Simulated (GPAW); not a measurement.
Runs of GPAW 26.7.0 on SiC (Moissanite). It takes space group P6_3mc (No. 186, hexagonal). Conventional cell: a = 3.076 Å, b = 3.076 Å, c = 5.048 Å, α = 90.00°, β = 90.00°, γ = 120.00°. Si (site symmetry 3m) has 4 C at 1.87 to 1.94 Å as nearest neighbours. Around C (site symmetry 3m) lie 4 Si at 1.87 to 1.94 Å. 

```tsv
task	level	potentials or basis	cell	optimizer	fmax	max steps	target pressure	data set	gap on the mesh (eV)	pressure (GPa)	largest force (eV/Å)
relaxation of cell and atoms	r2SCAN+D4	GPAW PAW data sets (gpaw-data 1.2.1), pw	relaxed to 20 GPa	BFGS	0.05 eV/Å	40	20 GPa	-	2.90	19.8	0.01
relaxation of cell and atoms	PBE+D3	GPAW PAW data sets (gpaw-data 1.2.1), pw	relaxed	LBFGS	0.05 eV/Å	60	-	-	(a)	0.5	0.03
relaxation of cell and atoms	BLYP+D4	PAW data sets generated in the run's folder for this functional, pw	relaxed	BFGS	0.02 eV/Å	100	-	-	2.91	0.0	0.01
band structure	TPSS	GPAW PAW data sets (gpaw-data 1.2.1), pw	as given	-	-	-	-	-	-	3.2	0.76
band structure	BP86	PAW data sets generated in the run's folder for this functional, pw	as given	-	-	-	-	-	-	6.0	0.77
band structure	SOGGA	PAW data sets generated in the run's folder for this functional, pw	as given	-	-	-	-	-	-	(b)	0.76
```

Alike in all rows: no spin polarisation; k mesh 7 × 7 × 4; cutoff (eV) 800; smearing fermi-dirac 0.05 eV.

Problem. Fill in the values left out.

Solution. (a) 2.61; (b) 1.2.

Caveats: the real-space grid changes only in steps as the cell moves (some runs); an odd mesh through Γ misses points on the zone boundary, where band edges often lie (some runs); the PAW data sets were made with another functional, which shifts forces and pressure a little (some runs).

Wall times with 4 atoms in the input: SOGGA band structure, 35 s; BP86 band structure, 38 s; PBE+D3 cell relaxation, 52 s; BLYP+D4 cell relaxation, 80 s; TPSS band structure, 1.8 min; r2SCAN+D4 cell relaxation, 3.2 min. They ran on one thread of Intel Xeon Platinum 8581C (Emerald Rapids). Each time covers all that its run computed. The hosts were shared, so the times are rough.
